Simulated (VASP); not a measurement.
Crystal: LiPb.

```
Pb Li
1.0
     3.52200    0.00000    0.00000
     0.00000    3.52200    0.00000
     0.00000    0.00000    3.52200
Pb Li
1 1
Direct
  0.00000 0.00000 0.00000
  0.50000 0.50000 0.50000
```

| Property | Result |
| --- | --- |
| Program | VASP 6.6.1 |
| Task | single point |
| Functional | PBE |
| Potentials or basis | VASP PAW PBE potentials, release 64 (Pb_d, Li_sv) |
| Cutoff | 520 eV |
| k mesh | 8 × 8 × 8 |
| Occupations | fermi-dirac, width 0.05 eV |
| Spin | no spin polarisation |

On this cell: largest force zero by symmetry; band gap on the k mesh none (metal or under the smearing width).

The same run follows on a disturbed copy (atoms moved at random, drawn with an rms of 0.05 Å):

```
Pb Li
1.0
     3.52200    0.00000    0.00000
     0.00000    3.52200    0.00000
     0.00000    0.00000    3.52200
Pb Li
1 1
Cartesian
  0.0342 0.0478 -0.0227
  1.8168 1.8283 1.7957
```

Problem. What does the disturbed cell give?

Solution. The energy (extrapolated to zero smearing) moves by +1.7 meV/atom; largest force 0.103 eV/Å; band gap on the k mesh none (metal or under the smearing width).

Forces on the atoms (eV/Å):
```
Pb   0.035  0.032  0.092
Li  -0.035 -0.032 -0.092
```

Cost: of two timed runs behind this (PBE single point; inputs of 2 atoms), the shorter took 8.8 s of wall time and the longer 68 s, on one MPI rank of AMD EPYC 9R45 (Zen 5). Launch command: `mpirun -np 1 vasp_std > vasp.out`. The hosts were shared with other jobs, which can slow a run.
